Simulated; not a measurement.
# Run on RbGdS₂ (R-3m) — free moments

Theory: DFT, PBE, all-electron LAPW, scalar-relativistic.

Command: `dft run input.yaml --threads 2 --pin off --max-ram 6144MiB --backend cpu --events-out ev --progress --plain --runs-dir out`

```yaml
crystal:
  lattice:
    - [2.055, 1.1864548032, 7.6333333333]
    - [-2.055, 1.1864548032, 7.6333333333]
    - [0.0, -2.3729096064, 7.6333333333]
  atoms:
    - { symbol: Rb, position: [0.0, 0.0, 0.0] }
    - { symbol: Gd, position: [0.5, 0.5, 0.5], spin: 6.9 }
    - { symbol: S, position: [0.232, 0.232, 0.232] }
    - { symbol: S, position: [0.768, 0.768, 0.768] }
magnetization:
  spin_polarized: true
kpoints:
  mp_grid: { grid: [8, 8, 8] }
scf:
  occupations: { method: fermi_dirac, width: 0.1 }
hamiltonian:
  xc: pbe
  pseudopotentials: { kind: all_electron, lapw: { basis_error: 0.001 } }
output:
  forces: true
  stress: true
  eigenvalues: false
  populations: true
  dos: { projected: true, de: 0.1, e_range: [-8, 5] }
```

Output:

```
settings of this run that can trade accuracy for cost: output.eigenvalues: false. Do not mix this run's numbers with those of runs without the same settings; the input reference describes each key
Rb: projections on atomic orbitals take those of the free atom 1s2 2s2 2p6 3s2 3p6 3d10 4s2 4p6 5s1, of charge +0.00 (hamiltonian.pseudopotentials.projection_atoms)
Gd: projections on atomic orbitals take those of the free atom 1s2 2s2 2p6 3s2 3p6 3d10 4s2 4p6 4d10 4f7 5s2 5p6 5d1 6s2, of charge +0.00 (hamiltonian.pseudopotentials.projection_atoms)
S: projections on atomic orbitals take those of the free atom 1s2 2s2 2p6 3s2 3p4, of charge +0.00 (hamiltonian.pseudopotentials.projection_atoms)
LAPW: plane waves up to 7.348 Å⁻¹, error target 1.0e-3 eV per atom; small_component_spin mean_spin; S in spheres of 1.204 Å, 14 of its electrons in bands, Dirac shells []; Rb in spheres of 1.602 Å, 25 of its electrons in bands, Dirac shells []; Gd in spheres of 1.602 Å, 34 of its electrons in bands, Dirac shells [] (how accurate: hamiltonian.pseudopotentials.lapw.basis_error, Limitations)
Engine: dft
Pseudopotentials: kind: all_electron
Pseudopotential: Rb, LAPW, valence charge 25, lapw/all_electron/scalar/gaussian/Rb, Koelling and Harmon's equation, gaussian nucleus
Pseudopotential: Gd, LAPW, valence charge 34, lapw/all_electron/scalar/gaussian/Gd, Koelling and Harmon's equation, gaussian nucleus
Pseudopotential: S, LAPW, valence charge 14, lapw/all_electron/scalar/gaussian/S, Koelling and Harmon's equation, gaussian nucleus
Functional definition: PBE
  parameter kappa = 0.804
  parameter beta = 0.06672455060314922
  exchange = pbe_x(kappa = kappa, mu = beta*pi^2/3)
  correlation = pbe_c(beta = beta)
Crystal: 4 atoms, lattice volume = 111.668 Å³
Basis set: ecut = 205.73039482993417 eV, 755 PW (Γ), FFT grids on a1−a3, a2−a3, a3, exchange–correlation at level 2
Bands: 57, of which v1, the nominal top of the filled ones, is band 44 counted from 1 (43 counted from 0)
Symmetry: 12 space group operations
Space group: R-3m (ITA 166), of the structure as read, at distance tolerance 4.8e-5 Å
Magnetic group: BNS 166.97 (UNI 1327), of the structure as read, at distance tolerance 4.8e-5 Å
k-points: 65 of 512
Non-local potential: Rb, projectors of the file, none
[...]
  atom   2  Gd     0.00000000     0.00000000     0.00000000
  atom   3  S      0.00000000     0.00000000    -0.11331537
  atom   4  S      0.00000000    -0.00000000     0.11331537
  max |Σ_I F_I| component: 7.24e-32 eV/Å
--- Stress (GPa, compression-positive) ---
        0.534951       0.000000       0.000000
        0.000000       0.534951       0.000000
        0.000000       0.000000       0.464575
  P = ⅓ Tr σ = 0.5115 GPa (5.115 kbar)
--- Band table (eV; the first three rows and the last of 130) ---
  k-point 0 ↑: bands = ["-262.8271", "-262.8011", "-262.8011", "-210.7832", "-210.7832", "-210.7644", "-195.7730", "-195.7730", "-140.5433", "-140.5433", "-140.5411", "-140.5411", "-140.5411", "-140.5411", "-134.3718", "-134.3640", "-134.3640", "-134.3153", "-134.3153", "-89.9517", "-89.9517", "-89.9370", "-89.9370", "-89.9331", "-36.0313", "-18.0257", "-13.5168", "-13.3522", "-13.3522", "-3.4775" …
  k-point 1 ↑: bands = ["-262.8271", "-262.8011", "-262.8011", "-210.7832", "-210.7832", "-210.7644", "-195.7730", "-195.7730", "-140.5433", "-140.5432", "-140.5411", "-140.5411", "-140.5411", "-140.5411", "-134.3718", "-134.3640", "-134.3640", "-134.3153", "-134.3153", "-89.9517", "-89.9517", "-89.9370", "-89.9370", "-89.9331", "-36.0301", "-18.0195", "-13.5093", "-13.3840", "-13.3586", "-3.4099" …
  k-point 2 ↑: bands = ["-262.8271", "-262.8011", "-262.8011", "-210.7832", "-210.7832", "-210.7644", "-195.7730", "-195.7730", "-140.5433", "-140.5432", "-140.5411", "-140.5411", "-140.5411", "-140.5411", "-134.3718", "-134.3640", "-134.3640", "-134.3153", "-134.3153", "-89.9517", "-89.9517", "-89.9370", "-89.9370", "-89.9331", "-36.0274", "-18.0046", "-13.4921", "-13.4580", "-13.3739", "-3.2580" …
  k-point 64 ↓: bands = ["-256.8510", "-256.8353", "-256.8353", "-210.7832", "-210.7832", "-210.7645", "-195.7750", "-195.7750", "-140.5447", "-140.5447", "-140.5444", "-140.5444", "-140.5444", "-140.5444", "-128.4464", "-128.4383", "-128.4383", "-128.4261", "-128.4261", "-89.9517", "-89.9517", "-89.9371", "-89.9371", "-89.9332", "-32.9719", "-18.0256", "-11.3600", "-11.1299", "-11.1299", "-3.7097 …
--- Löwdin populations: 4 sites ---
  site symbol       q [e]    m [muB]
     0     Rb     36.2400    -0.0003
     1     Gd     63.3293     7.0037
     2      S     16.6552    -0.0050
     3      S     16.6552    -0.0050
  spilling = 0.000905 (of n_electrons = 133.000000)
settings of this run that can trade accuracy for cost: output.eigenvalues: false. Do not mix this run's numbers with those of runs without the same settings; the input reference describes each key
```

populations.tsv:

```
# site	symbol	l	j	q_up	q_dn
# orbitals = lowdin
# n_electrons = 133.000000
# spilling = 0.000905
# projection_atom_Rb: 1s2 2s2 2p6 3s2 3p6 3d10 4s2 4p6 5s1
# projection_atom_Gd: 1s2 2s2 2p6 3s2 3p6 3d10 4s2 4p6 4d10 4f7 5s2 5p6 5d1 6s2
# projection_atom_S: 1s2 2s2 2p6 3s2 3p4
0	Rb	0_1S	-	0.999999	0.999999
0	Rb	0_2S	-	0.999966	0.999966
0	Rb	0_3S	-	0.999342	0.999336
0	Rb	0_4S	-	0.983881	0.983719
0	Rb	0_5S	-	0.147428	0.148032
0	Rb	1_2P	-	3.000000	3.000000
0	Rb	1_3P	-	2.999973	2.999972
0	Rb	1_4P	-	2.989270	2.989130
0	Rb	2_3D	-	4.999997	4.999997
1	Gd	0_1S	-	1.000000	1.000000
1	Gd	0_2S	-	0.999995	0.999995
1	Gd	0_3S	-	0.999934	0.999933
1	Gd	0_4S	-	0.999282	0.999286
1	Gd	0_5S	-	0.986470	0.988968
1	Gd	0_6S	-	0.237903	0.223674
1	Gd	1_2P	-	3.000000	3.000000
1	Gd	1_3P	-	2.999999	2.999999
1	Gd	1_4P	-	2.999970	2.999968
1	Gd	1_5P	-	2.996148	2.992963
1	Gd	2_3D	-	4.999999	4.999998
1	Gd	2_4D	-	4.999975	4.999963
1	Gd	2_5D	-	0.951156	0.837957
1	Gd	3_4F	-	6.995686	0.120065
2	S	0_1S	-	0.999953	0.999953
2	S	0_2S	-	0.996747	0.996689
2	S	0_3S	-	0.866964	0.867081
2	S	1_2P	-	2.999671	2.999662
2	S	1_3P	-	2.461729	2.466712
3	S	0_1S	-	0.999953	0.999953
3	S	0_2S	-	0.996747	0.996689
3	S	0_3S	-	0.866964	0.867081
3	S	1_2P	-	2.999671	2.999662
3	S	1_3P	-	2.461729	2.466712
```

Site moments (μB): Rb1 0.00, Gd2 6.96, S3 -0.01, S4 -0.01. Cell moment 7.00 μB.

The magnetic group in the log treats spin as a scalar label, without spin–orbit coupling.

Without U a semilocal functional puts the f levels too near the Fermi level, which can change moments and the order of magnetic states; site and cell moments are spin moments. Spin–orbit coupling is left out although heavy atoms are present. With open f shells a run can end in a state that isn't the lowest. None of this fixes the real material's magnetic order: only patterns that fit the cell were computed, without spin fluctuations and on one mesh and smearing, with a functional that can overstate moments.

It took 70 s on 2 threads of Arm Neoverse V2, on a shared host, peak memory 1.1 GiB.
